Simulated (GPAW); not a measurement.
Crystal: Mg.

```
CELL_PARAMETERS angstrom
3.20930 0.00000 0.00000
-1.60465 2.77934 0.00000
0.00000 0.00000 5.21030
ATOMIC_POSITIONS crystal
Mg 0.66667 0.33333 0.75000
Mg 0.33333 0.66667 0.25000
```

* Program: GPAW 26.7.0
* Task: relaxation of cell and atoms
* Functional: PBE
* Dispersion: D3(BJ)
* Potentials or basis: GPAW PAW data sets (gpaw-data 1.2.1)
* Cutoff: 800 eV
* Basis: pw
* k mesh: 10 × 10 × 5
* Occupations: fermi-dirac, width 0.05 eV
* Spin: no spin polarisation

At the start: pressure -2.4 GPa; volume 23.24 Å³/atom.

Task: Where does the relaxation end?

Result: Over 6 steps the energy falls by 14.8 meV/atom and the volume is 21.88 Å³/atom (-5.8 %); space group P6_3/mmc (No. 194, to 0.05 Å).

The path:
```csv
step,energy change (eV),largest force (eV/Å),pressure (GPa),volume (Å³)
1,0.0000,0.0000,-2.36,46.47
2,-0.0051,0.0000,-2.14,46.13
3,-0.0272,0.0000,0.34,43.07
4,-0.0275,0.0000,0.10,43.33
5,-0.0279,0.0000,0.01,43.44
6,-0.0296,0.0000,-0.26,43.76
```

Final structure:
```cif
data_structure
_symmetry_space_group_name_H-M 'P 1'
_symmetry_Int_Tables_number 1
_cell_length_a 3.1190
_cell_length_b 3.1190
_cell_length_c 5.1938
_cell_angle_alpha 90.000
_cell_angle_beta 90.000
_cell_angle_gamma 120.000
_cell_volume 43.76
loop_
_atom_site_label
_atom_site_type_symbol
_atom_site_fract_x
_atom_site_fract_y
_atom_site_fract_z
_atom_site_occupancy
Mg1 Mg 0.66667 0.33333 0.75000 1
Mg2 Mg 0.33333 0.66667 0.25000 1
```

Caveat: the real-space grid changes only in steps as the cell moves; pairwise dispersion overbinds metals, which lowers pressure and volume.

The PBE+D3(BJ) cell relaxation behind this (2 atoms in its input) took 3.7 min of wall time on one thread of Arm Neoverse V1. The host was shared, so the time is rough.
